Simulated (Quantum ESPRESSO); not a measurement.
Here is a Quantum ESPRESSO 7.5 calculation.

Contents of pw.in:

```
&CONTROL
  calculation = 'scf'
  prefix = 'pwscf'
  outdir = './tmp'
  pseudo_dir = './pseudo'
  tprnfor = .true.
  tstress = .true.
  disk_io = 'low'
/
&SYSTEM
  ibrav = 0
  celldm(1) = 8
  nat = 3
  ntyp = 3
  ecutwfc = 56
  ecutrho = 448
  nbnd = 19
  occupations = 'smearing'
  smearing = 'fd'
  degauss = 0.00367493
/
&ELECTRONS
  conv_thr = 6d-10
  electron_maxstep = 120
  mixing_beta = 0.5
/
ATOMIC_SPECIES
Ta   180.9479 ta_pbesol_v1.uspp.F.UPF
Se    78.9710 se_pbesol_v1.uspp.F.UPF
S     32.0600 s_pbesol_v1.4.uspp.F.UPF
CELL_PARAMETERS alat
  0.8110061472700   0.0000000000000   0.0000000000000
 -0.4055030736468   0.7023519261691   0.0000000000000
  0.0000000000000   0.0000000000000   1.5117690889123
ATOMIC_POSITIONS crystal
Ta     0.0000000000    0.0000000000    0.0105970000
Se     0.6666666667    0.3333333333    0.7439080000
S      0.3333333333    0.6666666667    0.2454950000
K_POINTS automatic
9 9 4 0 0 0
```

The input pp_density.in:

```
&INPUTPP
  prefix = 'pwscf'
  outdir = './tmp'
  filplot = 'density.dat'
  plot_num = 0
/
&PLOT
  nfile = 1
  filepp(1) = 'density.dat'
  iflag = 3
  output_format = 6
  fileout = 'density.cube'
/
```

File pp_potential.in:

```
&INPUTPP
  prefix = 'pwscf'
  outdir = './tmp'
  filplot = 'potential.dat'
  plot_num = 11
/
&PLOT
  nfile = 1
  filepp(1) = 'potential.dat'
  iflag = 3
  output_format = 6
  fileout = 'potential.cube'
/
```

Potentials or basis: GBRV 1.5 PBEsol.

The run is started by

```sh
$ OMP_NUM_THREADS=1 mpirun -n 2 pw.x -nk 2 -in pw.in > pw.out
$ OMP_NUM_THREADS=1 mpirun -n 1 pp.x -in pp_density.in > pp_density.out
$ OMP_NUM_THREADS=1 mpirun -n 1 pp.x -in pp_potential.in > pp_potential.out
```

**Question.** What does it give for the band gap on the k mesh?

**Answer.** None (metal or under the smearing width).

**Question.** Predict the pressure.

**Answer.** -4.4 GPa.

**Question.** What does it give for the largest force?

**Answer.** 0.421 eV/Å.

Stress tensor (GPa, compression positive):
```
-4.51  0.00  0.00
 0.00 -4.51  0.00
 0.00  0.00 -4.17
```

Caveat: this functional lacks dispersion, which binds the layers, so the pressure and a relaxed spacing across them are unreliable. The run has no spin-orbit coupling, so splittings on Ta are missing.

The PBEsol single point behind this (3 atoms in its input) took 38 s (wall time) on 2 MPI ranks of Arm Neoverse V2. The host was shared with other jobs, which can slow a run.
